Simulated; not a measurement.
Input, command and steps of a relaxation.

```yaml
crystal:
  lattice:
    - [3.0289053968, 0.0, 0.0]
    - [-1.5144526984, 2.6231090193, 0.0]
    - [0.0, 0.0, 4.969607489]
  atoms:
    - { symbol: Si, position: [0.3333333333, 0.6666666667, 0.0045580962] }
    - { symbol: Si, position: [0.6666666667, 0.3333333333, 0.5045580962] }
    - { symbol: C, position: [0.3333333333, 0.6666666667, 0.3804419038] }
    - { symbol: C, position: [0.6666666667, 0.3333333333, 0.8804419038] }
basis:
  ecutwfc: 420
kpoints:
  mp_grid: { grid: [12, 12, 6] }
hamiltonian:
  xc: pbe
scf:
  occupations: { method: gaussian, width: 0.02 }
output:
  forces: true
  stress: true
  eigenvalues: true
relax:
  adjacent_minimum: "off"
  f_tol: 0.01
  max_steps: 30
  cell: { stress_tol: 0.1, fix: [volume] }
```

```bash
dft run input.yaml --threads 1 --pin off --max-ram 2560MiB --backend cpu --events-out ev --progress --plain --runs-dir out
```

Theory: DFT PBE, scalar-relativistic, plane waves, PAW.

The volume is held at 0.94 times that of the relaxed cell.

Of 3 frames 3 are shown, positions in Å and forces in eV/Å; the SCF threshold varies from step to step. Steps run on the plane waves of an earlier cell, with a Pulay correction in the pressure. The basis is chosen afresh for the last frame, the zero of the energies, and at times for earlier ones too; energy and pressure step there, also at an unchanged geometry.

```xyz
4
Lattice="3.0289 0.0000 0.0000 -1.5145 2.6231 0.0000 0.0000 0.0000 4.9696" Properties=species:S:1:pos:R:3:forces:R:3 pbc="T T T" step=1 free_energy_over_end_meV_per_atom=0.00 pressure_GPa=14.95
Si    0.0000    1.7487    0.0227    0.0000    0.0000    0.0127
Si    1.5145    0.8744    2.5075    0.0000    0.0000    0.0127
C     0.0000    1.7487    1.8906    0.0000    0.0000   -0.0127
C     1.5145    0.8744    4.3755    0.0000    0.0000   -0.0127
4
Lattice="3.0292 0.0000 0.0000 -1.5146 2.6234 0.0000 0.0000 0.0000 4.9687" Properties=species:S:1:pos:R:3:forces:R:3 pbc="T T T" step=2 free_energy_over_end_meV_per_atom=0.00 pressure_GPa=14.95
Si    0.0000    1.7489    0.0226    0.0000    0.0000    0.0095
Si    1.5146    0.8745    2.5070    0.0000    0.0000    0.0095
C     0.0000    1.7489    1.8903    0.0000    0.0000   -0.0095
C     1.5146    0.8745    4.3746    0.0000    0.0000   -0.0095
4
Lattice="3.0292 0.0000 0.0000 -1.5146 2.6234 0.0000 0.0000 0.0000 4.9687" Properties=species:S:1:pos:R:3:forces:R:3 pbc="T T T" step=3 free_energy_over_end_meV_per_atom=0.00 pressure_GPa=14.95
Si    0.0000    1.7489    0.0226    0.0000    0.0000    0.0095
Si    1.5146    0.8745    2.5070    0.0000    0.0000    0.0095
C     0.0000    1.7489    1.8903    0.0000    0.0000   -0.0095
C     1.5146    0.8745    4.3746    0.0000    0.0000   -0.0095
```

The run took 8.7 s on 1 thread of Intel(R) Xeon(R) 6975P-C (Granite Rapids), with other jobs on the host, peak memory 0.37 GiB.